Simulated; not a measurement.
**MoS2: the effect of functional**

Slab: MoS2, a slab with vacuum.

```xyz
3
Lattice="3.2260 0.0000 0.0000 -1.6130 2.7938 0.0000 0.0000 0.0000 17.5627" Properties=species:S:1:pos:R:3 pbc="T T T"
Mo    0.0000    0.0000    0.0000
S     0.0000    1.8625   15.9910
S     0.0000    1.8625    1.5717
```

The cell isn't the ideal one: volume scaled by 1.04.

Alike in all runs:

```yaml
Program: an electronic-structure code
Task: single point
Potentials_or_basis: all-electron LAPW, scalar-relativistic
Cutoff: 235 eV (chosen from the basis error)
Basis_error_allowed: 0.002 eV/atom
k_mesh: 10 × 10 × 2
Occupations: fermi-dirac, width 0.05 eV
Spin: no spin polarisation
```

Task: One run gave: gap on the mesh 1.63 eV; largest force 0.76 eV/Å. Which functional did it use?
A. r2SCAN
B. PBEsol
C. LDA

Result: B.

```csv
functional,gap on the mesh (eV),largest force (eV/Å)
LDA,1.63,0.99
PBEsol,1.63,0.76
r2SCAN,1.71,0.61
```

A k mesh can miss the band edges.

Run times: 3 timed runs behind this (inputs of 3 atoms) needed 28 to 33 s of wall time each, on 2 threads of Arm Neoverse V1 or Arm Neoverse V2. The hosts were shared with other jobs. The program was a development build.
